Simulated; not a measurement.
# SrCd: what a set of calculations says

Plane-wave DFT with scalar-relativistic PAW potentials. The crystal relaxes under PBE to Pm-3m with a = 4.072 Å, 33.76 Å³/atom. No spin polarisation.

```
CELL_PARAMETERS angstrom
4.07215 0.00000 0.00000
0.00000 4.07215 0.00000
0.00000 0.00000 4.07215
ATOMIC_POSITIONS crystal
Sr 0.50000 0.50000 0.50000
Cd 0.00000 0.00000 0.00000
```

Each line comes from a run of its own, at the level named and at that level's relaxed cell.

- Compression. PBEsol: B0 = 27 GPa, B' = 4.2.
- Elasticity. PBE: B = 24, G = 16, E = 39 GPa, ν = 0.23 (Hill); the softest strain has 19 GPa, and in a metal so soft a constant, and with it G and E, hangs on mesh and smearing.
- Under pressure. PBEsol: at 40 GPa the volume is 61.3 % of its rest value, relaxed within the start's symmetry (group found there: Pm-3m).

All values are for 0 K without zero-point motion.

Cost: 16 of the runs behind this (inputs of 2 atoms) took 2.6 s to 1.7 min of wall time each (median 18 s), on one thread of Arm Neoverse V1 or Arm Neoverse V2 (where recorded). Some hosts were shared, and the program was a development build.
